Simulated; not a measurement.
InHg:

```xyz
2
Lattice="1.7960 1.0369 4.3573 -1.7960 1.0369 4.3573 0.0000 -2.0738 4.3573" Properties=species:S:1:pos:R:3 pbc="T T T"
Hg    0.0000    0.0000    0.0000
In    0.0000    0.0000    6.5360
```

```yaml
Program: an electronic-structure code
Task: single point
Functional: PBE
Potentials_or_basis: all-electron LAPW, scalar-relativistic
Cutoff: 221 eV (chosen from the basis error)
Basis_error_allowed: 0.001 eV/atom
k_mesh: 9 × 9 × 9
Occupations: fermi-dirac, width 0.05 eV
Spin: no spin polarisation
```

On this cell: pressure 4.5 GPa; largest force under 0.003 eV/Å; band gap on the k mesh none (metal or under the smearing width).

The same run follows on a disturbed copy (atoms moved at random, drawn with an rms of 0.05 Å):

```xyz
2
Lattice="1.7960 1.0369 4.3573 -1.7960 1.0369 4.3573 0.0000 -2.0738 4.3573" Properties=species:S:1:pos:R:3 pbc="T T T"
Hg    0.0310    0.0322    0.0026
In    0.0107    0.0110    6.4929
```

**Question.** What does the disturbed cell give?

**Answer.** The energy (extrapolated to zero smearing) moves by +3.0 meV/atom; pressure 4.5 GPa; largest force 0.238 eV/Å; band gap on the k mesh none (metal or under the smearing width).

Forces in eV/Å, atoms in the order of the input:
```
Hg  -0.025 -0.027 -0.235
In   0.025  0.027  0.235
```

Stress tensor (GPa, compression positive):
```
 3.90 -0.03  0.02
-0.03  3.97  0.04
 0.02  0.04  5.74
```

Of two timed runs behind this (PBE single point; inputs of 2 atoms), the shorter needed 30 s of wall time and the longer 3.5 min, on one thread of Arm Neoverse V1. Launch command: `dft run input.yaml --threads 1 --pin off --max-ram 3072MiB --backend cpu --events-out ev --progress --plain --runs-dir out`. The hosts were shared with other jobs. The program was a development build.
